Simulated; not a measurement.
# Ni3Sn2S2: which magnetic state does the SCF reach?, part 2 of 2

How much does the result for Ni3Sn2S2 depend on the starting moments? The same cell is run from several starts. System: Ni$_{3}$Sn$_{2}$S$_{2}$, its deposited structure (space group R-3m); the cell holds 7 atoms. Source: COD entry 1524229; the sample's temperature and pressure aren't taken into account.

DFT PBE+U, PAW, plane waves, scalar-relativistic; U − J = 3.3 eV on Ni d. The steps go on from the part before.

## (4) No spin polarisation

input.yaml reads:

```yaml
crystal:
  lattice:
    - [2.72972476, 1.57600733, 4.38953699]
    - [-2.72972476, 1.57600733, 4.38953699]
    - [0.0, -3.15201465, 4.38953699]
  atoms:
    - { symbol: Sn, position: [0.5, 0.5, 0.5] }
    - { symbol: S, position: [0.215, 0.215, 0.215] }
    - { symbol: S, position: [0.785, 0.785, 0.785] }
    - { symbol: Sn, position: [0.0, 0.0, 0.0] }
    - { symbol: Ni, position: [0.0, 0.5, 0.5] }
    - { symbol: Ni, position: [0.5, 0.0, 0.5] }
    - { symbol: Ni, position: [0.5, 0.5, 0.0] }
hamiltonian:
  xc: pbe
  pseudopotentials: { kind: paw }
  hubbard: { sites: [{ species: Ni, l: d, u_eff: 3.3 }] }
basis:
  ecutwfc: 420
kpoints:
  mp_grid: { grid: [5, 5, 5] }
scf:
  occupations: { method: gaussian, width: 0.1 }
  lower_state_search: "off"
output:
  forces: true
  stress: true
```

The program printed:

```text
[... 15 lines as in an earlier run ...]
Bands: 54, of which v1, the nominal top of the filled ones, is band 47 counted from 1 (46 counted from 0)
[... 10 lines as in an earlier run ...]
Initial density: superposition of atomic densities (chi_scale 0.1, normalization cell, long waves of neutral atoms under a Hubbard term (reshape's long-wave potential 0.01 eV rms, cloud 2.44 Å wide))
[... 2 lines as in an earlier run ...]
SCF iter   1: F=—  HF=-31380.031566 eV  |F-HF|=—  |Δ(HF+E_count)|=         —  Δρ=2.37e-1  dr2=6.46e1  ethr=3.10e-3  ⟨swp⟩=6.7  Hψ=3887  notcnv=0
preconditioner: auto → Kerker (q_TF=auto, 2.645 Å⁻¹)  [metal: Δε(μ)=0.080 eV  Ē_g=12.408 eV  σ=0.100 eV  W_gap=0.42  n_scr=26 (ndim 8)  ℏωp=29.2 eV  f_vac=0.000  D(μ)=2.27/eV (n_scr^D=14)]
SCF iter   2: F=—  HF=-31375.887094 eV  |F-HF|=—  |Δ(HF+E_count)|=    4.14e0  Δρ=2.10e-1  dr2=2.36e1  ethr=3.10e-3  ⟨swp⟩=4.0  Hψ=2703  notcnv=0  defer=23
SCF iter   3: F=—  HF=-31371.525773 eV  |F-HF|=—  |Δ(HF+E_count)|=    4.36e0  Δρ=6.23e-2  dr2=8.66e0  ethr=3.10e-3  ⟨swp⟩=4.0  Hψ=2607  notcnv=0  defer=24
SCF iter   4: F=—  HF=-31370.116131 eV  |F-HF|=—  |Δ(HF+E_count)|=    1.41e0  Δρ=6.24e-2  dr2=2.70e0  ethr=3.10e-3  ⟨swp⟩=3.1  Hψ=1773  notcnv=0  defer=22
[... 5 lines left out ...]
SCF iter  10: F=—  HF=-31369.920569 eV  |F-HF|=—  |Δ(HF+E_count)|=   3.51e-5  Δρ=1.12e-4  dr2=1.13e-5  ethr=2.29e-7  ⟨swp⟩=1.9  Hψ=1181  notcnv=0  defer=22
SCF iter  11: F=—  HF=-31369.920566 eV  |F-HF|=—  |Δ(HF+E_count)|=   3.31e-6  Δρ=1.23e-5  dr2=2.96e-7  ethr=1.20e-8  ⟨swp⟩=2.1  Hψ=1345  notcnv=0  defer=22
SCF iter  12: F=-31369.920566 eV  HF=-31369.920566 eV  |F-HF|=5.18e-8  |Δ(HF+E_count)|=   2.94e-8  Δρ=7.52e-6  dr2=5.70e-8  ethr=1.06e-10  ⟨swp⟩=11.8  Hψ=5185  notcnv=0
the last iteration of the SCF fills more bands at one k-point than at another: 46 at k=7 and 49 at k=0 (a band counts as filled where it holds over half of its capacity, the bands of one level by their mean; [...]
SCF 1 converged in 12 iterations: F = -31369.920566 eV  dr2 = 5.70e-8
SCF converged after 12 iterations
Free energy (F): -31369.920566 eV
Harris-Foulkes:  -31369.920566 eV  (|F-HF|=5.18e-8)
Internal energy: -31369.905422 eV  (E = F + TS)
E sigma→0 (E₀):  -31369.912994 eV
Entropy (-TS):   -0.015144 eV (-2.163 meV/atom)
Fermi energy:    13.086981 eV
[... 31 lines left out: energy terms, forces, stress ...]
Occupation matrices written to <dir>
```

It took 9.1 s on 2 threads of an Arm CPU, shared host; peak memory 0.53 GiB.

This is the state of step 2 again (non-magnetic), after 12 iterations.

## (5) Spin on, no moments given (the program may seed its own), plain SCF

Edit input.yaml of step 4 so:

```diff
@@ -27 +27,3 @@
   stress: true
+magnetization:
+  spin_polarized: true
```

The program printed:

```text
[... 15 lines as in an earlier run ...]
Bands: 57, of which v1, the nominal top of the filled ones, is band 47 counted from 1 (46 counted from 0)
[... 13 lines as in an earlier run ...]
SCF iter   1: F=—  HF=-31380.090948 eV  |F-HF|=—  |Δ(HF+E_count)|=         —  Δρ=1.18e-1 (↑1.18e-1 ↓1.18e-1)  dr2=6.49e1  dr2_m=0.00e0  M=0.000 μB ∫|m|=0.000 μB  β_m=0.30  ethr=3.10e-3  ⟨swp⟩=6.7  Hψ=4201  notcnv=0  defer=15
preconditioner: auto → Kerker (q_TF=auto, 2.645 Å⁻¹)  [metal: Δε(μ)=0.080 eV  Ē_g=13.615 eV  σ=0.100 eV  W_gap=0.42  n_scr=26 (ndim 8)  ℏωp=29.2 eV  f_vac=0.000  D(μ)=2.28/eV (n_scr^D=14)]
[... 1 line as in an earlier run ...]
SCF iter   2: F=—  HF=-31371.948624 eV  |F-HF|=—  |Δ(HF+E_count)|=    8.14e0  Δρ=2.67e-2 (↑2.67e-2 ↓2.67e-2)  dr2=6.40e0  dr2_m=0.00e0  M=0.000 μB ∫|m|=0.000 μB  β_m=0.31  ethr=3.10e-3  ⟨swp⟩=3.4  Hψ=2555  notcnv=0  defer=52
SCF iter   3: F=—  HF=-31370.660821 eV  |F-HF|=—  |Δ(HF+E_count)|=    1.29e0  Δρ=2.04e-2 (↑2.04e-2 ↓2.04e-2)  dr2=5.32e0  dr2_m=0.00e0  M=0.000 μB ∫|m|=0.000 μB  β_m=0.47  ethr=3.10e-3  ⟨swp⟩=2.0  Hψ=1599  notcnv=0  defer=52
SCF iter   4: F=—  HF=-31369.260714 eV  |F-HF|=—  |Δ(HF+E_count)|=    1.40e0  Δρ=2.17e-2 (↑2.17e-2 ↓2.17e-2)  dr2=1.30e0  dr2_m=0.00e0  M=0.000 μB ∫|m|=0.000 μB  β_m=0.74  ethr=3.10e-3  ⟨swp⟩=3.0  Hψ=1809  notcnv=0  defer=55
SCF iter   5: F=—  HF=-31369.420636 eV  |F-HF|=—  |Δ(HF+E_count)|=   1.60e-1  Δρ=2.07e-2 (↑2.07e-2 ↓2.07e-2)  dr2=2.07e0  dr2_m=0.00e0  M=0.000 μB ∫|m|=0.000 μB  β_m=0.63  ethr=1.38e-3  ⟨swp⟩=2.4  Hψ=1706  notcnv=0  defer=56
[... 15 lines left out ...]
SCF iter  19: F=—  HF=-31369.920567 eV  |F-HF|=—  |Δ(HF+E_count)|=   4.34e-7  Δρ=4.11e-5 (↑4.11e-5 ↓4.11e-5)  dr2=4.78e-6  dr2_m=0.00e0  M=0.000 μB ∫|m|=0.000 μB  β_m=0.65  ethr=1.28e-9  ⟨swp⟩=2.0  Hψ=1928  notcnv=0  defer=55  recentre
SCF iter  20: F=—  HF=-31369.920566 eV  |F-HF|=—  |Δ(HF+E_count)|=   6.19e-7  Δρ=4.37e-6 (↑4.37e-6 ↓4.37e-6)  dr2=1.40e-7  dr2_m=0.00e0  M=0.000 μB ∫|m|=0.000 μB  β_m=0.73  ethr=1.28e-9  ⟨swp⟩=2.0  Hψ=1868  notcnv=0  defer=55
SCF iter  21: F=-31369.920566 eV  HF=-31369.920566 eV  |F-HF|=2.52e-8  |Δ(HF+E_count)|=   8.00e-9  Δρ=3.22e-6 (↑3.22e-6 ↓3.22e-6)  dr2=3.19e-8  dr2_m=0.00e0  M=0.000 μB ∫|m|=0.000 μB  ethr=1.06e-10  ⟨swp⟩=3.4  Hψ=2967  notcnv=0
[... 1 line as in an earlier run ...]
SCF 1 converged in 21 iterations: F = -31369.920566 eV  dr2 = 3.19e-8
this state was not tested for a lower state beside it, because too few of the mixer's solves of this state at the end of the SCF gave a reading for the test (the SCF was short, the solves that were read can be of a state that the SCF has left, the mixer's history had been emptied shortly before, the bands' solves  [...]
SCF converged after 21 iterations
Magnetization: 0.0000 μB (47.0000 up, 47.0000 down)
Absolute magnetization: 0.0000 μB (∫|ρ↑−ρ↓|)
Spin contamination: 0.0000 ħ² per cell (⟨S²⟩ above its minimum at these occupations)
Per-site moments (μB) at R_I (Å): [(0.0, 1.114575292942458), (0.0, 0.9142300325176844), (0.0, 0.9142300325176846), (0.0, 1.12601146409554), (0.0, 0.9142300325176844), (0.0, 0.9142300325176844), (0.0, 0.9142300325176844)]
Free energy (F): -31369.920566 eV
Harris-Foulkes:  -31369.920566 eV  (|F-HF|=2.52e-8)
Internal energy: -31369.905421 eV  (E = F + TS)
E sigma→0 (E₀):  -31369.912994 eV
Entropy (-TS):   -0.015145 eV (-2.164 meV/atom)
Fermi energy:    13.087005 eV
[... 31 lines left out: energy terms, forces, stress ...]
Occupation matrices written to <dir>
```

Run time: 19 s. Hardware: 2 threads of an Arm CPU, shared host; peak memory 0.61 GiB.

Nothing new: the 21 iterations lead to the state found in step 2 (non-magnetic).

## (6) Parallel moments scaled by 1.5, plain SCF

Edit input.yaml of step 5 so:

```diff
@@ -10,5 +10,7 @@
     - { symbol: Sn, position: [0.0, 0.0, 0.0] }
-    - { symbol: Ni, position: [0.0, 0.5, 0.5] }
-    - { symbol: Ni, position: [0.5, 0.0, 0.5] }
-    - { symbol: Ni, position: [0.5, 0.5, 0.0] }
+    - { symbol: Ni, position: [0.0, 0.5, 0.5], spin: 3.0 }
+    - { symbol: Ni, position: [0.5, 0.0, 0.5], spin: 3.0 }
+    - { symbol: Ni, position: [0.5, 0.5, 0.0], spin: 3.0 }
+magnetization:
+  spin_polarized: true
 hamiltonian:
@@ -27,3 +29 @@
   stress: true
-magnetization:
-  spin_polarized: true
```

The program printed:

```text
[... 15 lines as in an earlier run ...]
Bands: 62, of which v1, the nominal top of the filled ones, is band 47 counted from 1 (46 counted from 0)
[... 12 lines as in an earlier run ...]
Starting moments: Σ|m| = 9 μB on 3 of 7 sites
[... 2 lines as in an earlier run ...]
SCF iter   1: F=—  HF=-31371.403825 eV  |F-HF|=—  |Δ(HF+E_count)|=         —  Δρ=3.03e-1 (↑8.09e-2 ↓3.03e-1)  dr2=5.85e1  dr2_m=3.70e1  M=0.693 μB ∫|m|=1.577 μB  β_m=0.30  ethr=3.10e-3  ⟨swp⟩=7.6  Hψ=9771  notcnv=0  defer=22
preconditioner: auto → Kerker (q_TF=auto, 2.645 Å⁻¹)  [metal: Δε(μ)=0.036 eV  Ē_g=15.429 eV  σ=0.100 eV  W_gap=0.20  n_scr=26 (ndim 8)  ℏωp=29.2 eV  f_vac=0.000  D(μ)=2.95/eV (n_scr^D=14)]
[... 1 line as in an earlier run ...]
SCF iter   2: F=—  HF=-31368.636247 eV  |F-HF|=—  |Δ(HF+E_count)|=    2.77e0  Δρ=1.12e-1 (↑1.12e-1 ↓1.08e-1)  dr2=4.73e0  dr2_m=1.19e1  M=1.579 μB ∫|m|=2.465 μB  β_m=0.30  ethr=3.10e-3  ⟨swp⟩=3.7  Hψ=5225  notcnv=0  defer=285
SCF iter   3: F=—  HF=-31369.215596 eV  |F-HF|=—  |Δ(HF+E_count)|=   5.79e-1  Δρ=1.06e-1 (↑7.49e-2 ↓1.06e-1)  dr2=5.47e0  dr2_m=8.22e0  M=1.140 μB ∫|m|=1.971 μB  β_m=0.30  ethr=3.10e-3  ⟨swp⟩=2.5  Hψ=3643  notcnv=0  defer=285
SCF iter   4: F=—  HF=-31369.931477 eV  |F-HF|=—  |Δ(HF+E_count)|=   7.16e-1  Δρ=9.39e-2 (↑9.39e-2 ↓3.32e-2)  dr2=1.43e1  dr2_m=1.11e0  M=2.385 μB ∫|m|=3.087 μB  β_m=0.30  ethr=3.10e-3  ⟨swp⟩=3.6  Hψ=3728  notcnv=0  defer=291
SCF iter   5: F=—  HF=-31369.148222 eV  |F-HF|=—  |Δ(HF+E_count)|=   7.83e-1  Δρ=6.70e-2 (↑4.50e-2 ↓6.70e-2)  dr2=7.89e-1  dr2_m=3.24e0  M=1.085 μB ∫|m|=1.892 μB  β_m=0.30  ethr=3.10e-3  ⟨swp⟩=2.9  Hψ=3696  notcnv=0  defer=295
SCF iter   6: F=—  HF=-31369.356271 eV  |F-HF|=—  |Δ(HF+E_count)|=   2.08e-1  Δρ=4.37e-2 (↑4.37e-2 ↓3.34e-2)  dr2=1.60e-1  dr2_m=1.53e0  M=1.179 μB ∫|m|=1.907 μB  β_m=0.30  ethr=8.40e-4  ⟨swp⟩=2.3  Hψ=3231  notcnv=0  defer=299
SCF iter   7: F=—  HF=-31369.500832 eV  |F-HF|=—  |Δ(HF+E_count)|=   1.45e-1  Δρ=3.61e-2 (↑3.19e-2 ↓3.61e-2)  dr2=1.42e-2  dr2_m=1.20e0  M=0.959 μB ∫|m|=1.657 μB  β_m=0.30  ethr=1.70e-4  ⟨swp⟩=1.5  Hψ=2461  notcnv=0  defer=299
SCF iter   8: F=—  HF=-31369.642779 eV  |F-HF|=—  |Δ(HF+E_count)|=   1.42e-1  Δρ=2.94e-2 (↑2.59e-2 ↓2.94e-2)  dr2=1.09e-2  dr2_m=7.92e-1  M=0.888 μB ∫|m|=1.508 μB  β_m=0.30  ethr=1.51e-5  ⟨swp⟩=2.0  Hψ=3859  notcnv=0  defer=299
Mixer restart at iter 8: flushing history
spin-set hold released at iteration 8 (site moments contracting): the magnetisation degrees of freedom join the quasi-Newton model from the next iteration; the mixer history was flushed
SCF iter   9: F=—  HF=-31369.723759 eV  |F-HF|=—  |Δ(HF+E_count)|=   8.10e-2  Δρ=2.48e-2 (↑2.03e-2 ↓2.48e-2)  dr2=1.91e-2  dr2_m=5.27e-1  M=0.831 μB ∫|m|=1.383 μB  β_m=0.50  ethr=1.16e-5  ⟨swp⟩=2.0  Hψ=2697  notcnv=0  defer=299
SCF iter  10: F=—  HF=-31369.889272 eV  |F-HF|=—  |Δ(HF+E_count)|=   1.66e-1  Δρ=1.47e-2 (↑1.47e-2 ↓2.01e-3)  dr2=1.34e-1  dr2_m=6.08e-2  M=0.533 μB ∫|m|=0.890 μB  β_m=0.46  ethr=1.16e-5  ⟨swp⟩=2.5  Hψ=4423  notcnv=0  defer=299
SCF iter  11: F=—  HF=-31369.886809 eV  |F-HF|=—  |Δ(HF+E_count)|=   2.46e-3  Δρ=4.06e-3 (↑4.06e-3 ↓3.19e-3)  dr2=2.14e-3  dr2_m=1.21e-2  M=0.413 μB ∫|m|=0.685 μB  β_m=0.73  ethr=1.16e-5  ⟨swp⟩=2.0  Hψ=4405  notcnv=0  defer=299
SCF iter  12: F=—  HF=-31369.905169 eV  |F-HF|=—  |Δ(HF+E_count)|=   1.84e-2  Δρ=3.22e-3 (↑3.22e-3 ↓1.96e-3)  dr2=7.32e-3  dr2_m=4.17e-3  M=0.340 μB ∫|m|=0.528 μB  β_m=0.87  ethr=2.28e-6  ⟨swp⟩=2.1  Hψ=4095  notcnv=0  defer=299
[... 9 lines left out ...]
SCF iter  20: F=-31369.920566 eV  HF=-31369.920566 eV  |F-HF|=2.19e-9  |Δ(HF+E_count)|=   7.98e-9  Δρ=8.74e-7 (↑7.02e-7 ↓8.74e-7)  dr2=4.08e-9  dr2_m=2.01e-10  M=0.000 μB ∫|m|=0.000 μB  β_m=1.00  ethr=4.80e-11  ⟨swp⟩=2.0  Hψ=7207  notcnv=0
iter 21 did not close the SCF: its close was put off for a magnetic moment that had not settled (scf_convergence_deferred on its scf_iter line)
SCF iter  21: F=-31369.920566 eV  HF=-31369.920566 eV  |F-HF|=3.64e-10  |Δ(HF+E_count)|=   1.31e-9  Δρ=8.04e-7 (↑8.04e-7 ↓3.83e-7)  dr2=6.83e-10  dr2_m=2.98e-10  M=0.000 μB ∫|m|=0.000 μB  β_m=1.00  ethr=4.34e-12  ⟨swp⟩=2.0  Hψ=5680  notcnv=0
SCF iter  22: F=-31369.920566 eV  HF=-31369.920566 eV  |F-HF|=1.46e-11  |Δ(HF+E_count)|=   1.94e-9  Δρ=9.75e-8 (↑9.75e-8 ↓6.61e-8)  dr2=2.40e-11  dr2_m=2.27e-12  M=0.000 μB ∫|m|=0.000 μB  ethr=1.00e-12  ⟨swp⟩=1.0  Hψ=6701  notcnv=0
WARN: the starting moments were not kept: the SCF closed with an absolute magnetisation of 1.8e-5 μB, where they sum to 9 μB in size (3 sites). That is at most 0.1 of that sum. Measured as dr2_m measures the in/out step, that magnetisation stands 1.8e-10 eV from none, at or under the dr2_threshold of 1.0e-7 eV: it is no larger than a step whose dr2_m would equal this threshold. The system may hold no moment; this SCF shows only that its start led to no more than that. To try another start: raise the starting moments (crystal.atoms[].spin, magnetization.per_species, magnetization.initial_magnetization, or on a non-collinear deck that types none of these the spinor_matrix: blocks that start its atoms; where the total moment is fixed, keep their sum and leave initial_magnetization as it is; typed ones take the place of any that the run laid by itself, positive ones on a crystal's lanthanoids without a Hubbard term where scf.initial_density.shell_occupations: [] is typed) or, if the notice of its spin-set hold's release reads "site moments contracting" or "site moments show no strong build", lengthen the hold (scf.mixing.spin_hold: { on: { confirm: 4 } }). Each may lead to a state that holds a moment. A second SCF, from the converged charge density, with the starting moments and any scf.initial_density.shell_occupations laid on it anew, would have followed, and was not run: the deck does not ask for one (magnetization.retry_lost_moments is false, the default). To let it run, set magnetization.retry_lost_moments: true and run the deck again, where that key's refused combinations let it; where memory then withholds it, that run's warning says so.
[... 1 line as in an earlier run ...]
SCF 1 converged in 22 iterations: F = -31369.920566 eV  dr2 = 2.40e-11
SCF converged after 22 iterations
Magnetization: 0.0000 μB (47.0000 up, 47.0000 down)
Absolute magnetization: 0.0000 μB (∫|ρ↑−ρ↓|, with the PAW one-centre terms)
Spin contamination: 0.0000 ħ² per cell (⟨S²⟩ above its minimum at these occupations)
Per-site moments (μB) at R_I (Å): [(4.7273963756832257e-7, 1.114575292942458), (5.201372349434274e-7, 0.9142300325176844), (5.201372349235052e-7, 0.9142300325176846), (3.729393149550703e-7, 1.12601146409554), (4.353624888414946e-6, 0.9142300325176844), (4.353624888334634e-6, 0.9142300325176844), (4.3536248879538365e-6, 0.9142300325176844)]
Free energy (F): -31369.920566 eV
Harris-Foulkes:  -31369.920566 eV  (|F-HF|=1.46e-11)
Internal energy: -31369.905421 eV  (E = F + TS)
E sigma→0 (E₀):  -31369.912994 eV
Entropy (-TS):   -0.015145 eV (-2.164 meV/atom)
Fermi energy:    13.087025 eV
[... 31 lines left out: energy terms, forces, stress ...]
Occupation matrices written to <dir>
```

It took 29 s on 2 threads of an Arm CPU, shared host; peak memory 0.62 GiB.

This is the state of step 2 again (non-magnetic), after 22 iterations.

## (7) The runs side by side

| step | iterations | state | moments of Ni5 Ni6 Ni7 (μB) | total (μB) | gap (eV) | pressure (GPa) | above lowest (meV/atom) |
| --- | --- | --- | --- | --- | --- | --- | --- |
| 2 | 19 | 1 | 0.00 0.00 0.00 | 0.00 | none | 1.0 | 0.0 |
| 3 | 24 | 1 | 0.00 0.00 0.00 | 0.00 | none | 1.0 | 0.0 |
| 4 | 12 | 1 | 0.00 0.00 0.00 | 0.00 | none | 1.0 | 0.0 |
| 5 | 21 | 1 | 0.00 0.00 0.00 | 0.00 | none | 1.0 | 0.0 |
| 6 | 22 | 1 | 0.00 0.00 0.00 | 0.00 | none | 1.0 | 0.0 |

States are numbered from the lowest. Starts by step: 2 parallel moments, plain SCF; 3 opposed moments +--, plain SCF; 4 no spin polarisation; 5 spin on, no moments given (the program may seed its own), plain SCF; 6 parallel moments scaled by 1.5, plain SCF.

The 5 runs of this session took 2.2 min in all, from 9.1 s to 51 s each.

Decimal logarithm of the largest residual (eV) by iteration, counted through all cycles of a run:

| iteration | step 2 | step 3 | step 4 | step 5 | step 6 |
| --- | --- | --- | --- | --- | --- |
| 1 | 1.8 | 1.8 | 1.8 | 1.8 | 1.8 |
| 2 | 1.0 | 1.0 | 1.4 | 0.8 | 1.1 |
| 3 | 0.9 | 0.8 | 0.9 | 0.7 | 0.9 |
| 4 | 1.5 | 1.5 | 0.4 | 0.1 | 1.2 |
| 5 | 0.1 | 0.1 | -0.3 | 0.3 | 0.5 |
| 7 | -2.1 | -1.3 | -0.9 | 0.3 | 0.1 |
| 9 | -2.8 | -2.1 | -3.7 | 0.6 | -0.3 |
| 11 | -3.6 | -2.9 | -6.5 | -1.9 | -1.9 |
| 14 | -5.3 | -3.0 | - | -3.2 | -2.5 |
| 16 | -7.3 | -5.4 | - | -4.5 | -3.6 |
| 18 | -8.3 | -5.8 | - | -5.8 | -6.2 |
| 20 | - | -5.7 | - | -6.9 | -8.4 |
| 22 | - | -6.6 | - | - | -10.6 |
| 24 | - | -8.7 | - | - | - |

## (8) What came out

What follows sums up all 2 parts.

| quantity | value |
| --- | --- |
| distinct states | 1 from 5 converged runs |
| lowest state | non-magnetic |
| total moment | 0.00 μB per cell |
| gap on the k-mesh | none |
| pressure | 1.0 GPa |
| largest force | 0.775 eV/Å |

**Reading.** The 5 converged runs end in 1 distinct state. Spin polarisation gains nothing here: every starting moment dies out. These are lowest states among those tried, not proven ground states.
